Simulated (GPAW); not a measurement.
Crystal: CaO.

```xyz
2
Lattice="0.0000 2.4036 2.4036 2.4036 0.0000 2.4036 2.4036 2.4036 0.0000" Properties=species:S:1:pos:R:3 pbc="T T T"
Ca    0.0000    0.0000    0.0000
O     2.4036    2.4036    2.4036
```

The cell is a database's computed one.

* Program: GPAW 26.7.0
* Task: relaxation of cell and atoms
* Functional: PBEsol
* Dispersion: D3
* Potentials or basis: PAW data sets generated in the run's folder for this functional
* Cutoff: 800 eV
* Basis: pw
* k mesh: 10 × 10 × 10
* Occupations: fermi-dirac, width 0.05 eV
* Spin: no spin polarisation

At the start: pressure -4.1 GPa; volume 13.89 Å³/atom.

Problem. Where does the relaxation end?

Solution. Over 3 steps the energy falls by 6.3 meV/atom and the volume is 13.36 Å³/atom (-3.8 %); space group Fm-3m (No. 225, to 0.05 Å).

The path:
```tsv
step	energy change (eV)	largest force (eV/Å)	pressure (GPa)	volume (Å³)
1	0.0000	0.0000	-4.08	27.77
2	-0.0047	0.0000	-3.30	27.56
3	-0.0126	0.0000	0.17	26.72
```

Final structure:
```
Ca O
1.0
     0.00000    2.37297    2.37297
     2.37297    0.00000    2.37297
     2.37297    2.37297    0.00000
Ca O
1 1
Cartesian
  0.0000 0.0000 0.0000
  2.3730 2.3730 2.3730
```

Caveat: the real-space grid changes only in steps as the cell moves.

Timing: the PBEsol+D3 cell relaxation behind this (2 atoms in its input) took 49 s of wall time on one thread of Arm Neoverse V2. The host was shared with other jobs, which can slow a run.
